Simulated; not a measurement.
Space group Im-3m (No. 229). a = 5.664 Å, b = 5.664 Å, c = 5.664 Å, α = 90.00°, β = 90.00°, γ = 90.00°
```json
{"atom": "Cr", "site": "2a", "symmetry": "m-3m", "x": "0.0000", "y": "0.0000", "z": "0.0000"}
{"atom": "Ga", "site": "8c", "symmetry": ".-3m", "x": "0.2500", "y": "0.2500", "z": "0.7500"}
```

Equation of state of this CrGa4 structure (not necessarily the ground state), with shape and atoms relaxed at each volume where symmetry leaves them free. It has no gap at any of these volumes. Level of theory: DFT PBE, scalar-relativistic, plane waves, PAW.

Cutoff 420 eV; k points 10×10×10 on the computed 5-atom cell (Γ-centred); Gaussian smearing, width 0.10 eV; no spin polarisation.

```csv
V (Å³/atom),E − E(largest V) (meV/atom),P (GPa)
15.990,50.42,15.11
16.535,7.36,10.34
17.081,-20.78,6.31
17.626,-36.31,2.91
18.171,-41.18,0.03
18.716,-37.06,-2.39
19.261,-25.35,-4.43
19.988,0.00,-6.66
```

**Question.** Fit a third-order Birch–Murnaghan equation to E(V).

**Answer.** V0 = 18.18 Å³/atom, B0 = 88 GPa, B0' = 4.6.

Cost: 8 runs of about 1.8 core-minutes in all, on Arm Neoverse V1 (shared hosts).